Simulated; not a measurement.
**Piezoelectric tensor of BAs at 8 GPa (stress–strain coefficients)**

Level of theory: DFT PBEsol, scalar-relativistic, plane waves, PAW. Plane waves to 420 eV; Γ-centred k mesh 12×12×6; fixed occupations. No spin polarisation.

The cell, relaxed at 8 GPa:
```
CELL_PARAMETERS angstrom
3.29676 0.00000 0.00000
-1.64838 2.85508 0.00000
0.00000 0.00000 5.46238
ATOMIC_POSITIONS crystal
B 0.33333 0.66667 0.37438
B 0.66667 0.33333 0.87438
As 0.33333 0.66667 0.00062
As 0.66667 0.33333 0.50062
```

Other phases may be more stable at this pressure. The bands were filled as in an insulator; under compression the gap may have closed between mesh points.

(1) Give the relaxed-ion proper piezoelectric stress tensor e_iJ (C/m², Voigt columns xx yy zz yz xz xy).

(2) With the elastic constants (GPa, Voigt order)
```
381.1  83.5  47.0   0.0   0.0   0.0
 83.5 381.1  47.0   0.0   0.0   0.0
 47.0  47.0 435.6   0.0   0.0   0.0
  0.0   0.0   0.0 113.6   0.0   0.0
  0.0   0.0   0.0   0.0 113.6   0.0
  0.0   0.0   0.0   0.0   0.0 148.8
```
find the strain coefficients d = e·C⁻¹ (pC/N).

## Answers

(1)
```
x    0.000  0.000  0.000  0.000 -0.139  0.000
y    0.000  0.000  0.000 -0.139  0.000  0.000
z   -0.181 -0.181  0.348  0.000  0.000  0.000
```
Signs follow the orientation of the cell as given.

(2)
```
x    0.00  0.00  0.00  0.00 -1.22  0.00
y    0.00  0.00  0.00 -1.22  0.00  0.00
z   -0.48 -0.48  0.90  0.00  0.00  0.00
```

This wurtzite form isn't the usual stable structure of the compound at low pressure.

Cost: 1 run of about 7.3 core-minutes, on Arm Neoverse V2 (shared hosts).